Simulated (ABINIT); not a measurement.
Here is an ABINIT 10.8.3 (patched build) calculation.

run.abi

```
ndtset 7
getwfk -1
scalecart1 3*0.9795861087
scalecart2 3*0.9864848297
scalecart3 3*0.9932883884
scalecart4 3*1.0000000000
scalecart5 3*1.0066227096
scalecart6 3*1.0131594038
scalecart7 3*1.0196128224

pp_dirpath "./"
pseudos "S.GGA_PBE-JTH.xml, Mg.GGA_PBE-JTH.xml"

acell 3.6792887145 3.6792887145 3.6792887145 Angstrom
rprim
     0.0000000000     0.7071067812     0.7071067812
     0.7071067812     0.0000000000     0.7071067812
     0.7071067812     0.7071067812     0.0000000000
ntypat 2
znucl 16 12
natom 2
typat 1 2
xred
     0.5000000000     0.5000000000     0.5000000000
     0.0000000000     0.0000000000     0.0000000000

ecut 24.0
pawecutdg 46.0

kptopt 1
ngkpt 9 9 9
nshiftk 1
shiftk 0.0 0.0 0.0

ixc -263267
usekden 1
pawxcdev 0

nband 12
occopt 3
tsmear 0.00183747

nstep 100
tolvrs 1.0e-7

iomode 3
prtwf 1
prtden 0
prteig 0
prtebands 0
enunit 1
```

Potentials or basis: JTH PAW PBE v2.0.

Command:

```console
$ abinit run.abi > log 2>&1
```

Problem. What does it give for the equilibrium volume?

Solution. 17.48 Å³/atom.

Problem. What does it give for the bulk modulus?

Solution. 81 GPa.

Problem. What does it give for the pressure derivative of the bulk modulus?

Solution. 5.7 (rough: it moves with the points fitted).

Energy against volume, from the lowest point:
```csv
volume (Å³/atom),energy (meV/atom)
16.553,13.72
16.905,4.97
17.257,0.48
17.609,0.00
17.962,3.12
18.314,8.83
18.666,17.43
```

Caveat: pressures at fixed basis lie under the slope of the energies; the PAW data sets were made with another functional, which shifts forces and pressure a little.

Time and hardware: the SCAN equation of state behind this (2 atoms in its input) took 4.9 min (wall time) on one thread of Arm Neoverse V1. The host was shared with other jobs.
